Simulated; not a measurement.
**Cu2O with phosphorus replacing O: field gradients at two levels of theory**

Cell: a supercell of Cu2O (cuprite type, Pn-3m) built from an entry of the Crystallography Open Database (COD), with the ions relaxed around the defect (PBE).

Space group I-43m (No. 217); a = 8.5200 Å.

```csv
site,Wyckoff,site symmetry,x,y,z
Cu1,8c,.3m,0.1418,0.1418,0.1418
Cu2,24g,..m,0.1166,0.1166,0.6340
P,2a,-43m,0.0000,0.0000,0.0000
O18,6b,-42.m,0.0000,0.0000,0.5000
O21,8c,.3m,0.2662,0.2662,0.2662
```

One atom of each set is listed; the run and its k-mesh use a cell of 24 atoms with edges of 7.38, 7.38, 7.38 Å.

First run. The numbers come from a DFT calculation (PBE, plane waves and PAW, scalar-relativistic, collinear spin, 420 eV cutoff, Γ-centred 3×3×3 k-points, Fermi–Dirac smearing 0.01 eV). Start moments as typed (μB): 1 on each P, none on the rest.

| site | V_zz (10²¹ V/m²) | η |
| --- | --- | --- |
| Cu1 | -8.28 | 0.00 |
| Cu2 | -6.29 | 0.30 |
| P | 0.00 | – |
| O18 | 1.37 | 0.00 |
| O21 | -2.99 | 0.00 |

Second run. The same atoms and settings, except that the functional is r2SCAN and the cutoff is 500 eV.

Problem. Given the first result, estimate the second.

Solution. 

```json
{"site": "Cu1", "V_zz": "-10.51", "η": "0.00", "change of V_zz": "-2.23"}
{"site": "Cu2", "V_zz": "-8.85", "η": "0.22", "change of V_zz": "-2.56"}
{"site": "P", "V_zz": "0.00", "η": "–", "change of V_zz": "0.00"}
{"site": "O18", "V_zz": "1.35", "η": "0.00", "change of V_zz": "-0.02"}
{"site": "O21", "V_zz": "-3.03", "η": "0.00", "change of V_zz": "-0.04"}
```

The largest change of V_zz is on Cu2, from -6.29 to -8.85. In per cent, |V_zz| changes by +27 to +41 on Cu, +1 on O (all sites that start above 2).

The defect repeats with the cell of 24 atoms, so it feels its images: sites between two images don't show the values beside a lone defect, and zeros or small values of η there can come from the images' arrangement. Cu carries a gradient in the pure host already, so the values there aren't the defect's effect alone. The relaxation keeps the site symmetry -43m of the start, so the impurity can't leave its site; a distortion that would localise the partly filled state isn't explored. The defect cell has no gap above 0.1 eV on its mesh, so the values can hang on the smearing and the k-mesh. Semilocal functionals underestimate gradients at Cu(I) with two or three neighbours, in Cu₂O by a fifth to nearly a half. The start moments die out, and the run ends without spin.
For the first run: The cell keeps the host's lattice, where the PBE pressure is 10 GPa.
For the second run: The program didn't check the stability of this electronic state in full, so a lower one may lie near. The cell keeps the host's lattice, where the r2SCAN pressure is 6 GPa.

Of two timed runs behind this (inputs of 24 atoms), the shorter needed 62 s of wall time and the longer 66 s, on 4 threads of Intel Xeon at 2.8 GHz (Skylake/Cascade Lake). Launch command: `dft run input.yaml --threads 4 --pin off --max-ram 8192MiB --backend cpu --events-out ev --progress --plain --runs-dir out`. The machines were shared, so the times are rough. The program was a development build.
